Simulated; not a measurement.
All numbers below come from DFT PBE, scalar-relativistic, plane waves, PAW. Settings: cutoff 420 eV, Γ-centred meshes spaced at most about 0.3 Å⁻¹, and about 0.25 Å⁻¹ or finer for metals (2π included), Gaussian smearing. No spin polarisation.

Temperature and zero-point effects are left out.

Question: Which of these relaxed structures of NbW is the lowest in energy?
A.

```xyz
4
Lattice="1.5430 -5.1190 0.0000 1.5430 5.1190 0.0000 0.0000 0.0000 4.5008" Properties=species:S:1:pos:R:3 pbc="T T T"
Nb    1.5430   -3.5852    3.3756
Nb    1.5430    3.5852    1.1252
W     1.5430   -0.8673    3.3756
W     1.5430    0.8673    1.1252
```

B.

```xyz
2
Lattice="2.6984 0.0000 0.0000 0.0000 2.6984 0.0000 0.0000 0.0000 4.7765" Properties=species:S:1:pos:R:3 pbc="T T T"
Nb    0.0000    0.0000    0.0000
W     1.3492    1.3492    2.3882
```

Answer: B. The other, A, lies 257 meV/atom higher. Forms: B P4/mmm; A Cmcm. Counting all near atoms (those within 1.25 times the shortest distance at each site; a plus sign parts nearer from farther groups): B has Nb 4+8, W 4+8; A has Nb 9, W 11. Both come from invented guesses. The lowest form computed isn't among them: it has Nb and W ordered on bcc sites, space group Cmmm (No. 65), 16.9 Å³/atom, is reached from a Materials Project cell and lies 287 meV/atom below the best shown. Even the lowest of the cells shown lies +0.24 eV/atom against the elements.

These runs have no spin–orbit coupling, which can matter for W. Cells relaxed within their symmetry can be saddle points. Some candidate types were left out of the draw beforehand, so a known form may be missing.
